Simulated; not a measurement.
# HgTe: a trigonal deformation path

The task here is to estimate one member of a computed series from the others.

Method: DFT PBE, scalar-relativistic, plane waves, PAW.

### The starting structure

It takes space group F-43m (No. 216, cubic). The conventional cell has a = 6.447 Å, b = 6.447 Å, c = 6.447 Å, α = 90.00°, β = 90.00°, γ = 90.00°. Hg (site symmetry -43m) is surrounded by 4 Te at 2.79 Å. Te (site symmetry -43m) has 4 Hg at 2.79 Å in its first shell of neighbours.

Structure file:

```cif
data_structure
_symmetry_space_group_name_H-M 'F-43m'
_symmetry_Int_Tables_number 216
_cell_length_a 6.4470
_cell_length_b 6.4470
_cell_length_c 6.4470
_cell_angle_alpha 90.000
_cell_angle_beta 90.000
_cell_angle_gamma 90.000
_cell_volume 267.96
loop_
_atom_site_label
_atom_site_type_symbol
_atom_site_symmetry_multiplicity
_atom_site_Wyckoff_symbol
_atom_site_fract_x
_atom_site_fract_y
_atom_site_fract_z
_atom_site_occupancy
Hg1 Hg 4 a 0.00000 0.00000 0.00000 1
Te1 Te 4 c 0.25000 0.25000 0.25000 1
```

No relaxation comes first: the listed cell is the starting point.

### Zero of energy

Reference values: F = -20793.6744 eV; pressure 4.06 GPa; largest force 0.000 eV/Å; gap on the mesh none (metal). It was computed beforehand with the settings of the runs below.

Set-up of the first run:

At fixed volume and fractional coordinates, lengths along (0.577, 0.577, 0.577) are scaled against those across it; ρ is that ratio over its starting value.

File input.yaml:

```yaml
crystal:
  lattice:
    - [-1.3537851681, 2.7075703362, 2.7075703362]
    - [2.7075703362, -1.3537851681, 2.7075703362]
    - [2.7075703362, 2.7075703362, -1.3537851681]
  atoms:
    - { symbol: Hg, position: [0.0, 0.0, 0.0] }
    - { symbol: Te, position: [0.75, 0.75, 0.75] }
basis:
  ecutwfc: 420
kpoints:
  mp_grid: { grid: [14, 14, 14] }
hamiltonian:
  xc: pbe
scf:
  occupations: { method: gaussian, width: 0.15 }
output:
  forces: true
  stress: true
  eigenvalues: true
```

Run with:

```sh
dft run input.yaml --threads 1 --pin off --max-ram 2560MiB --backend cpu --events-out ev --progress --plain --runs-dir out
```

Among the steps run: Point ρ = 0.500; ρ = 2.000; Point ρ = 0.710; ρ = 1.410; Point ρ = 0.600; At ρ = 0.850; Point ρ = 1.200; Point ρ = 1.700; At ρ = 0.930; Point ρ = 1.080.

One of the session's tables, all rows but one given; the rest of the session is left out.

Collected from the runs (energy zero: the undisturbed cell):

```
    ρ  ΔE (meV/atom)  pressure (GPa)
0.500         7635.9            86.7
0.600         3105.0            41.4
0.710              ?               ?
0.850          193.8             6.9
0.930           34.7             4.6
1.000            0.0             4.1
1.080           33.6             4.6
1.200          171.8             6.7
1.410          525.0            11.6
1.700          990.5            16.6
2.000         1311.2            19.5
```

Estimate the missing values for ρ = 0.710.

Worked estimate for «ΔE (meV/atom)». A straight line through the neighbours (0.600, 3105.0) and (0.850, 193.8) gives 3105.0 + (193.8 − 3105.0) × (0.710 − 0.600) / (0.850 − 0.600) = 1824.1; a parabola fitted to 4 rows on both sides gives 784.2.

**Answer.** ΔE (meV/atom): 1092.3; pressure (GPa): 18.5. In «ΔE (meV/atom)» the line misses by +731.8 and the parabola by -308.1.

Time and hardware: 11 of the runs behind this (PBE single point; inputs of 2 atoms) took 20 to 58 s of wall time each (median 41 s), on one thread of Arm Neoverse V1. The hosts were shared, so the times are rough. The program was a development build.
